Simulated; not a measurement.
# MoIr: distorted cells

The calculation used DFT PBE, scalar-relativistic, plane waves, PAW.

Cutoff 420 eV; k points 10×16×10 on the computed 4-atom cell (Γ-centred); Gaussian smearing, width 0.10 eV; no spin polarisation.

Reference cell:

```
Mo Ir
1.0
     4.42900    0.00000    0.00000
     0.00000    2.75200    0.00000
     0.00000    0.00000    4.80400
Mo Ir
2 2
Direct
  0.25000 0.00000 0.16700
  0.75000 0.00000 0.83300
  0.25000 0.50000 0.66700
  0.75000 0.50000 0.33300
```

Each variant moves atoms of this cell by the vectors given, if any (Å), and then applies a symmetric strain (tensor components, Cartesian axes). The reference cell isn't relaxed at this level. Energies are per atom at zero smearing, counted from the lowest variant. Pressure is positive in compression.

1. strain (xx yy zz yz xz xy, %) -3.09 -1.15 -2.02 0.00 0.24 0.00; moves: Mo1 (-0.132, 0.000, 0.325); Mo2 (0.132, 0.000, -0.325); Ir3 (0.001, 0.000, -0.044); Ir4 (-0.001, 0.000, 0.044)
2. strain (xx yy zz yz xz xy, %) -7.22 0.28 3.28 0.00 0.00 5.21; moves: Mo1 (0.000, 0.000, 0.042); Mo2 (0.000, 0.000, -0.042); Ir3 (0.000, 0.000, -0.002); Ir4 (0.000, 0.000, 0.002)
3. strain (xx yy zz yz xz xy, %) 3.32 -3.20 -2.17 0.00 0.00 0.00; moves: Mo1 (0.000, 0.000, 0.108); Mo2 (0.000, 0.000, -0.108); Ir3 (0.000, 0.000, -0.091); Ir4 (0.000, 0.000, 0.091)
4. strain (xx yy zz yz xz xy, %) -5.24 0.77 -5.22 0.00 0.00 0.00; moves: Mo1 (0.000, 0.000, -0.153); Mo2 (0.000, 0.000, 0.153); Ir3 (0.000, 0.000, 0.147); Ir4 (0.000, 0.000, -0.147)
5. strain (xx yy zz yz xz xy, %) -2.73 -2.97 -4.35 0.00 0.00 0.00; moves: Mo1 (0.000, 0.000, -0.036); Mo2 (0.000, 0.000, 0.036); Ir3 (0.000, 0.000, -0.023); Ir4 (0.000, 0.000, 0.023)

```csv
result,ΔE (meV/atom),P (GPa),largest force (eV/Å)
A,629.6,64.04,8.62
B,448.8,66.50,6.62
C,97.0,31.68,1.34
D,46.4,51.21,1.12
E,0.0,22.71,3.31
```

Question: Which variant gave which result?

Answer: A is 1, B is 4, C is 2, D is 5, E is 3.

Spin–orbit coupling is left out, which can shift energies with elements as heavy as these.

Cost: 5 timed runs behind this (PBE single point; inputs of 4 atoms) needed 13 to 23 s of wall time each (median 17 s), on one thread (processor not recorded). Launch command: `dft run input.yaml --threads 1 --pin off --max-ram 1331MiB --backend cpu --events-out ev --progress --plain --runs-dir out`. The program was a development build.
